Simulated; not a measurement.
Input and command of a plane-wave DFT calculation:

```yaml
crystal:
  lattice:
    - [2.9876452042, 0.0, 0.0]
    - [0.0, 2.9876452042, 0.0]
    - [0.0, 0.0, 2.9876452042]
  atoms:
    - { symbol: Mn, position: [0.0, 0.0, 0.0], spin: 3.69 }
    - { symbol: Rh, position: [0.5, 0.5, 0.5], spin: 0.63 }
basis:
  ecutwfc: 420
kpoints:
  mp_grid: { grid: [14, 14, 14] }
hamiltonian:
  xc: pbesol
scf:
  occupations: { method: gaussian, width: 0.2 }
output:
  forces: true
  stress: true
  eigenvalues: true
  populations: true
magnetization:
  spin_polarized: true
relax:
  adjacent_minimum: "off"
  f_tol: 0.001
  max_steps: 60
  cell: { stress_tol: 0.01 }
```

```bash
dft run input.yaml --threads 1 --pin off --max-ram 3072MiB --backend cpu --events-out ev --progress --plain --runs-dir out
```

Processor: Arm Neoverse V2, 1 thread, on a host shared with other jobs.

**Question.** How long does it run, and how much memory does it take?

**Answer.** About 26 s on 1 thread of Arm Neoverse V2, with other jobs on the host, peak memory 0.41 GiB. It solves 23 bands at 120 k points (the mesh reduced by symmetry) with about 485 plane waves (on the last cell), in 28 SCF iterations over 3 ionic steps.
